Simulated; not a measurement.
# Calculated 17O NMR of the central transition for Na₂Al₂B₂O₇

Cell: a Materials Project structure (computed, not necessarily an observed phase), atoms as given.

Space group P-31c (No. 163); a = 4.8726, c = 15.5945 Å, γ = 120.00°.

| site | Wyckoff | site symmetry | x | y | z |
| --- | --- | --- | --- | --- | --- |
| Na1 | 2a | 3.2 | 0.0000 | 0.0000 | 0.2500 |
| Na2 | 2b | -3.. | 0.0000 | 0.0000 | 0.5000 |
| Al | 4f | 3.. | 0.3333 | 0.6667 | 0.6388 |
| B | 4f | 3.. | 0.6667 | 0.3333 | 0.8959 |
| O13 | 12i | 1 | 0.9607 | 0.6056 | 0.8959 |
| O25 | 2d | 3.2 | 0.6667 | 0.3333 | 0.2500 |

One atom of each set is listed.

All values are calculated (DFT, r2SCAN, plane waves and PAW, scalar-relativistic, 500 eV cutoff, Γ-centred 6×6×2 k-points, Fermi–Dirac smearing 0.02 eV), not measured.

17O has I = 5/2 and Q = -25.58 mb (Pyykkö 2018); at 11.7 T its Larmor frequency is ν₀ = 67.6 MHz. Only the quadrupole interaction is simulated: positions count from each site's isotropic chemical shift, and J coupling is left out, as are shift anisotropy and dipolar coupling, which fast spinning averages.

Simulated pattern of one O site (fast magic-angle spinning, Gaussian broadening 0.1 kHz):

(offset (kHz), height): (-4.476, 0), (-4.325, 1), (-4.174, 7), (-4.023, 8), (-3.871, 8), (-3.720, 15), (-3.569, 20), (-3.418, 21), (-3.266, 23), (-3.115, 24), (-2.964, 26), (-2.813, 28), (-2.661, 30), (-2.510, 35), (-2.359, 60), (-2.208, 100), (-2.057, 75), (-1.905, 71), (-1.754, 78), (-1.603, 84), (-1.452, 62), (-1.300, 53), (-1.149, 47), (-0.998, 43), (-0.847, 39), (-0.695, 37), (-0.544, 35), (-0.393, 33), (-0.242, 31), (-0.090, 23), (0.061, 1), (0.212, 0)

(1) Which |C_Q| and η does the pattern imply?

Results:

(1) The pattern spans 4.21 kHz before broadening and its centre of gravity is at -1.83 kHz, which fixes P_Q; the places of the horns and steps fix η. That gives P_Q = 4.54 MHz, |C_Q| = 4.20 MHz and η = 0.71, the values that the calculation gives site O13 (1 B at 1.38 Å, 1 Al at 1.77 Å, angle 130°; also 2 Na at 2.45–2.92 Å). The other sites have |C_Q| = 1.98 MHz. The sign of C_Q can't be read from the pattern.

Timing: the run behind this (26 atoms in its input) needed 95 s on one thread of Arm Neoverse V1. Launch command: `dft run input.yaml --threads 1 --pin off --max-ram 2560MiB --backend cpu --events-out ev --progress --plain --runs-dir out`. The host was shared with other jobs. The program was a development build.
